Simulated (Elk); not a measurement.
Ba: single point with PBE

Ba, a slab with vacuum:

```xyz
2
Lattice="3.9100 0.0000 0.0000 -1.9550 3.6500 0.0000 0.0000 0.0000 20.7000" Properties=species:S:1:pos:R:3 pbc="T T T"
Ba    0.0000    0.0000    7.5000
Ba    0.0000    0.0000   13.2000
```

The cell isn't the ideal one: the (0 0 1) slab of Ba, cut from the database cell, not relaxed.

```json
{
  "Program": "Elk 11.2.3 (patched build)",
  "Task": "single point",
  "Functional": "PBE",
  "Potentials or basis": "APW+lo",
  "rgkmax": "8",
  "k mesh": "8 × 8 × 1",
  "Occupations": "fermi-dirac, width 0.05 eV",
  "Spin": "no spin polarisation",
  "Local orbitals added to the species files": "[\"Ba f\"]",
  "tasks": "[0, 33, 43, 53]",
  "Muffin-tin radii": "Ba 2.8 bohr",
  "gmaxvr": "14",
  "lmaxapw": "9",
  "lmaxo": "8",
  "nrmtscf": "1.5",
  "nempty": "8",
  "epspot": "1e-06",
  "epsengy": "1e-05",
  "maxscl": "120",
  "tforce": "yes",
  "tshift": "no"
}
```

The largest force is 0.191 eV/Å and the band gap on the k mesh is none (metal or under the smearing width). The work function is 2.51 eV. The density of states at the Fermi level is 6.73 states/eV per cell.

Forces on the atoms (eV/Å):
```
Ba   0.000  0.000  0.191
Ba   0.000  0.000 -0.191
```

Levels at points of the mesh, in eV from the Fermi level:
```tsv
k point	band 17	band 18	band 19	band 20	band 21	band 22	band 23	band 24
(0.00, 0.00, 0.00)	-13.80	-13.80	-2.26	-1.97	-0.12	0.32	0.34	1.48
(0.50, 0.00, 0.00)	-14.08	-14.08	-0.74	-0.67	-0.09	0.25	1.62	1.92
(0.00, 0.50, 0.00)	-13.94	-13.94	-0.71	-0.63	-0.15	0.21	1.33	1.55
```

Run time: 43 s on 8 threads of AMD EPYC 7R43 64-Core Processor (Zen 3), on a shared host, peak memory 0.58 GiB.

Caveat: levels beside a vacuum are less certain in this program; with lmaxo under 10 this program's forces and energies of distorted or low-symmetry cells aren't converged; forces at this basis size can be off by some per cent. Spin-orbit coupling is left out, which matters for the levels of Ba.
